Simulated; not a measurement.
# ZrO2 (Fm-3m): Wannier functions of the valence bands in Python

A script is to give Wannier functions of the valence bands; the system is ZrO2 (Fm-3m).

The COD entry's cell or inner coordinates are ideal or old and differ from later refinements, so a difference from it is no clean test against experiment.

Program: an electronic-structure code through its Python package. Level of theory: DFT PBEsol, plane waves, PAW. These are calculated values, not measurements.

## 1. Starting point

Symmetry: Fm-3m, No. 225, cubic system. Conventional cell: a = 5.070 Å, b = 5.070 Å, c = 5.070 Å, α = 90.00°, β = 90.00°, γ = 90.00°. Around Zr (site symmetry m-3m) lie 8 O at 2.20 Å. O (site symmetry -43m) has 4 Zr at 2.20 Å as nearest neighbours.

The script holds or builds the structure itself.

## 2. The script

wannier_zro2.py

```python
"""Localising the top valence bands of ZrO2."""

from pathlib import Path
import warnings

import dft as az
import tomllib

warnings.simplefilter("ignore", az.DeckWarning)

xtal = (
    az.Lattice.of((0.0, 2.535, 2.535), (2.535, 0.0, 2.535), (2.535, 2.535, 0.0))
    .atom("Zr", (0.0, 0.0, 0.0))
    .atom("O", (0.25, 0.25, 0.25))
    .atom("O", (0.75, 0.75, 0.75))
)

model = (
    xtal.calculation()
    .kpoints(spacing=0.4)
    .functional("pbesol")
    .occupations("fixed")
    .wannier(mesh=(4, 4, 4), projections=[az.TrialShell("O", "p")], minimise=True)
)
out = model.run(runs_dir="w90")
spreads = tomllib.loads(Path(out.output_folder, "results", "wannier.spreads.toml").read_text())
print("converged:", spreads["converged"], "in", spreads["n_iter"], "steps; least projectability", round(spreads["least_projectability"], 3))
print("invariant, diagonal, off-diagonal spread (A^2):", *(round(spreads[k], 4) for k in ("omega_i_ang2", "omega_d_ang2", "omega_od_ang2")))
for function in spreads["wannier"]:
    print("centre", [round(v, 3) for v in function["r"]], "spread", round(function["spread"], 4))
```

## 3. The input behind the calls

The engine receives this input:

```yaml
crystal:
  lattice:
    - [0.0, 2.535, 2.535]
    - [2.535, 0.0, 2.535]
    - [2.535, 2.535, 0.0]
  atoms:
    - { symbol: Zr, position: [0.0, 0.0, 0.0] }
    - { symbol: O, position: [0.25, 0.25, 0.25] }
    - { symbol: O, position: [0.75, 0.75, 0.75] }
kpoints:
  mp_grid:
    kspacing: 0.4
hamiltonian:
  xc: pbesol
scf:
  occupations:
    method: fixed
output:
  wannier:
    kmesh: [4, 4, 4]
    projections:
      - { species: O, l: p }
    minimise: true
```

## 4. The run

Launch:

```bash
python wannier_zro2.py
```

The log of the run:

```text
converged: True in 23 steps; least projectability 0.842
invariant, diagonal, off-diagonal spread (A^2): 6.6865 0.0087 0.1254
centre [3.779, 3.779, 3.847] spread 1.1368
centre [1.244, 1.244, 1.223] spread 1.1368
centre [3.847, 3.779, 3.779] spread 1.1368
centre [1.244, 1.312, 1.291] spread 1.1368
centre [3.779, 3.847, 3.779] spread 1.1368
centre [1.312, 1.244, 1.291] spread 1.1368
```

Wall time 1.4 s (1 thread of Arm Neoverse V2, shared host); peak memory 0.32 GiB.

Lines on the test bed's own set-up are left out of the output.

## 5. Size and end state of the run

From the engine's report, whether the script printed it or not:

```
                                                                  item        value
                                                     SCF cycles in all            6
                                                       k-points solved           16
                                                           plane waves          609
                                                                 bands           16
                                                     valence electrons           24
                                                      free energy (eV)  -5255.62804
                                                      Fermi level (eV)       12.208
lowest empty less highest filled level on the mesh, by band count (eV)        3.319
```

## 6. Outcome

| quantity | value |
| --- | --- |
| free energy | -5255.6280 eV (-1751.8760 eV/atom) |
| gap on the mesh | 3.32 eV |
| invariant spread of the Wannier set | 6.6865 Å² |

In words: On the mesh the gap is 3.32 eV; the true edges may lie between its points. Semilocal functionals usually give gaps below the measured ones. Caveats:
- Spin is left out of this run.
- Of the deposited cell: the entry's cell lengths or inner coordinates differ somewhat from later room-temperature determinations.
